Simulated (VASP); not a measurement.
Here is a VASP 6.6.1 calculation.

INCAR

```
SYSTEM = GaS
PREC = Accurate ; ENCUT = 600
EDIFF = 1E-7 ; ISMEAR = 0
SIGMA = 0.03 ; LREAL = .FALSE.
LASPH = .TRUE. ; NELM = 80
ALGO = Normal ; ISIF = 3
LWAVE = .FALSE. ; LCHARG = .FALSE.
GGA = PS ; IBRION = 2
NSW = 90 ; EDIFFG = -0.005
LATTICE_CONSTRAINTS = .TRUE. .TRUE. .FALSE.
```

The input KPOINTS:

```
Automatic mesh
0
G
  12 12 1
  0 0 0
```

POSCAR

```
GaS                                     
1.0
    3.5631345308     -0.0000000000      0.0000000000
   -1.7815672654      3.0857650182      0.0000000000
    0.0000000000      0.0000000000     22.6500000000
  S               Ga            
     2     2
Direct
     0.3333333300000021    0.6666666699999979    0.3981691588447240
     0.3333333300000021    0.6666666699999979    0.6018308411552759
     0.6666666699999979    0.3333333300000021    0.4462625317019643
     0.6666666699999979    0.3333333300000021    0.5537374682980357
```

Potentials or basis: VASP PAW PBE potentials, release 64 (S, Ga_d).

Run with:

```bash
$ cat potpaw_PBE.64/S/POTCAR potpaw_PBE.64/Ga_d/POTCAR > POTCAR
$ mpirun -np 1 vasp_std > vasp.out
```

(1) Predict the band gap on the k mesh.

Answers

(1) 2.49 eV, indirect (least direct gap 2.82 eV).

The PBEsol cell relaxation behind this (4 atoms in its input) took 2.5 min on one MPI rank of Intel Xeon 6975P-C (Granite Rapids). The host was shared with other jobs.
